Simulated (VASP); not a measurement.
A calculation with VASP 6.6.1 of SrCd (ASE script, structure by space group and Wyckoff sites):

Contents of run.py:

```python
from ase.calculators.vasp import Vasp
from ase.dft.bandgap import bandgap
from ase.spacegroup import crystal

atoms = crystal(
    ['Cd', 'Sr'],
    basis=[[0.0, 0.0, 0.0], [0.5, 0.5, 0.5]],
    spacegroup=221,
    setting=1,
    cellpar=[4.003, 4.003, 4.003, 90.0, 90.0, 90.0],
    primitive_cell=True,
)
calc = Vasp(
    directory='calc',
    xc='pbe',
    pp='PBE',
    setups='materialsproject',
    prec='Accurate',
    encut=520,
    ediff=1e-07,
    ismear=0,
    sigma=0.1,
    lreal=False,
    lasph=True,
    nelm=100,
    algo='Normal',
    isif=2,
    lwave=False,
    lcharg=False,
    kpts=[7, 7, 7],
    gamma=True,
)
atoms.calc = calc

print('energy (eV):', atoms.get_potential_energy())
print('free energy (eV):', atoms.get_potential_energy(force_consistent=True))
print('forces (eV/A):')
print(atoms.get_forces())
print('stress (eV/A^3, Voigt):', atoms.get_stress())
print('Fermi level (eV):', calc.get_fermi_level())
gap, top, bottom = bandgap(calc)
print('band gap (eV):', gap, 'from (spin, k, band)', top, 'to', bottom)
```

Potentials or basis: VASP PAW PBE potentials, release 64 (Cd, Sr_sv).

Launch:

```bash
$ python run.py
```

Q: Write the same calculation in another form: native input, structure from a POSCAR.

A: As run:

INCAR

```
PREC = Accurate
ENCUT = 520
EDIFF = 1E-7
ISMEAR = 0
SIGMA = 0.1
LREAL = False
LASPH = True
NELM = 80
ALGO = Normal
ISIF = 2
LWAVE = False
LCHARG = True
GGA = PE
LELF = True
LVHAR = True
```

KPOINTS

```
Automatic mesh
0
Gamma
  7 7 7
```

POSCAR

```
SrCd
4.003
    1.000000000000      0.000000000000      0.000000000000
    0.000000000000      1.000000000000      0.000000000000
    0.000000000000      0.000000000000      1.000000000000
Cd Sr
1 1
Direct
    0.0000000000      0.0000000000      0.0000000000
    0.5000000000      0.5000000000      0.5000000000
```

Potentials or basis: VASP PAW PBE potentials, release 64 (Cd, Sr_sv).

The run is started by

```console
$ cat potpaw_PBE.64/Cd/POTCAR potpaw_PBE.64/Sr_sv/POTCAR > POTCAR
$ mpirun -np 1 vasp_std > vasp.out
```

Both were run:

|  | ASE script, structure by space group and Wyckoff sites | native input, structure from a POSCAR |
| --- | --- | --- |
| Pressure | 1.7 GPa | 1.7 GPa |
| Band gap on the k mesh | none (metal or under the smearing width) | none (metal or under the smearing width) |

Keys that steer only the numerical path or the files written may differ.

Time and hardware: of two timed runs behind this (PBE single point; inputs of 2 atoms), the shorter needed 27 s of wall time and the longer 32 s, on one MPI rank of Intel Xeon Platinum 8259CL (Skylake/Cascade Lake). The hosts were shared with other jobs.
